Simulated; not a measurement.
## MnSe: relaxation of cell and atoms

Computed with DFT, PBE, PAW with the program's default frozen-core files, scalar-relativistic.

Command: `dft run input.yaml --threads 1 --pin off --max-ram 3072MiB --backend cpu --events-out ev --progress --plain --runs-dir out` The run took about 29 s on 1 thread of a shared machine.

```yaml
crystal:
  lattice:
    - [0.0, 2.7557935784, 2.7557935784]
    - [2.7557935784, 0.0, 2.7557935784]
    - [2.7557935784, 2.7557935784, 0.0]
  atoms:
    - { symbol: Mn, position: [0.0, 0.0, 0.0], spin: 4.0 }
    - { symbol: Se, position: [0.5, 0.5, 0.5] }
magnetization:
  spin_polarized: true
kpoints:
  mp_grid: { grid: [11, 11, 11] }
scf:
  occupations: { method: fermi_dirac, width: 0.05 }
hamiltonian:
  xc: pbe
  pseudopotentials: { kind: paw }
output:
  forces: true
  stress: true
  efg: { contact_densities: true }
relax:
  f_tol: 0.005
  max_steps: 80
  cell: {}
```

The run is spin-polarised from parallel moments and ends with 4.67 μB in the cell; other orders may lie lower.

The geometry is COD entry 1010116, unchecked; take it as a test cell. It differs from other determinations. The listed cell was then made from it by scaling, straining or moving an atom.

The cutoff is 420 eV; energies and pressures of the walk include the program's estimate of the Pulay term.

Each frame lists the cell vectors (Å), then Cartesian positions (Å); symmetry keeps all forces zero. Free energies count from the first step, -9368.5298 eV.

The walk took 4 evaluations in all; steps that aren't listed are left out.

Step 1: E = 0.0 meV, P = -3.10 GPa

```
cell 0.0000 2.7558 2.7558 2.7558 0.0000 2.7558 2.7558 2.7558 0.0000
Mn    0.0000    0.0000    0.0000
Se    2.7558    2.7558    2.7558
```

Step 2: E = -26.1 meV, P = 0.14 GPa

```
cell 0.0000 2.6949 2.6949 2.6949 0.0000 2.6949 2.6949 2.6949 0.0000
Mn    0.0000    0.0000    0.0000
Se    2.6949    2.6949    2.6949
```

Task: How does the relaxation end?

Result: It converges, with a = 5.395 Å, b = 5.395 Å, c = 5.395 Å, α = 90.00°, β = 90.00°, γ = 90.00° (conventional cell, space group Fm-3m). The last solve (on a basis chosen afresh for the final cell, so its energy is not quite comparable) gives E = -25.4 meV, P = 0.01 GPa:
```
cell 0.0000 2.6975 2.6975 2.6975 0.0000 2.6975 2.6975 2.6975 0.0000
Mn    0.0000    0.0000    0.0000
Se    2.6975    2.6975    2.6975
```
